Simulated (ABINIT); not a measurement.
Here is an ABINIT 10.8.3 (patched build) calculation.

run.abi

```
# Pseudopotentials
pp_dirpath "./"
pseudos "Mo.GGA_PBE-JTH.xml, Co.GGA_PBE-JTH.xml"

# Structure
acell 3*1.0
rprim
     9.6839015256     0.0000000000     0.0000000000
    -4.8419507628     8.3865047290     0.0000000000
     0.0000000000     0.0000000000     7.7714986875
ntypat 2
znucl 42 27
natom 8
typat 1 1 2 2 2 2 2 2
xred
     0.6666666667     0.3333333333     0.7500000000
     0.3333333333     0.6666666667     0.2500000000
     0.6745999999     0.8372999999     0.7500000000
     0.8372999999     0.1627000001     0.2500000000
     0.1627000001     0.3254000001     0.7500000000
     0.3254000001     0.1627000001     0.2500000000
     0.1627000001     0.8372999999     0.7500000000
     0.8372999999     0.6745999999     0.2500000000

# Plane-wave basis
ecut 707.496042 eV
pawecutdg 48.0
pawxcdev 0

# k points
kptopt 1
ngkpt 6 6 7
nshiftk 1
shiftk 0.0 0.0 0.0

# Exchange and correlation
ixc 11

# Bands and occupations
nband 82
occopt 3
tsmear 0.05 eV

# Spin
nsppol 2
spinat
     0.0000000000     0.0000000000     1.0000000000
     0.0000000000     0.0000000000     1.0000000000
     0.0000000000     0.0000000000     2.0000000000
     0.0000000000     0.0000000000     2.0000000000
     0.0000000000     0.0000000000     2.0000000000
     0.0000000000     0.0000000000     2.0000000000
     0.0000000000     0.0000000000     2.0000000000
     0.0000000000     0.0000000000     2.0000000000

# SCF cycle
nstep 100
tolvrs 1.0e-9

# Output
iomode 3
prtwf 0
prtden 0
prteig 0
prtebands 0
enunit 2
```

Potentials or basis: JTH PAW PBE v2.0.

Run with:

```bash
$ mpirun --bind-to none -np 4 abinit run.abi > log 2>&1
```

(1) What does it give for the net moment?

(2) What does it give for the band gap on the k mesh?

(3) What does it give for the pressure?

## Answers

(1) 1.96 μB per cell.

(2) none (metal or under the smearing width).

(3) -3.6 GPa.

Caveat: small starting moments can end in a higher magnetic state in this program.

Time and hardware: the PBE single point behind this (8 atoms in its input) took 9.2 min of wall time on 4 MPI ranks of Arm Neoverse V2. The host was shared with other jobs, which can slow a run.
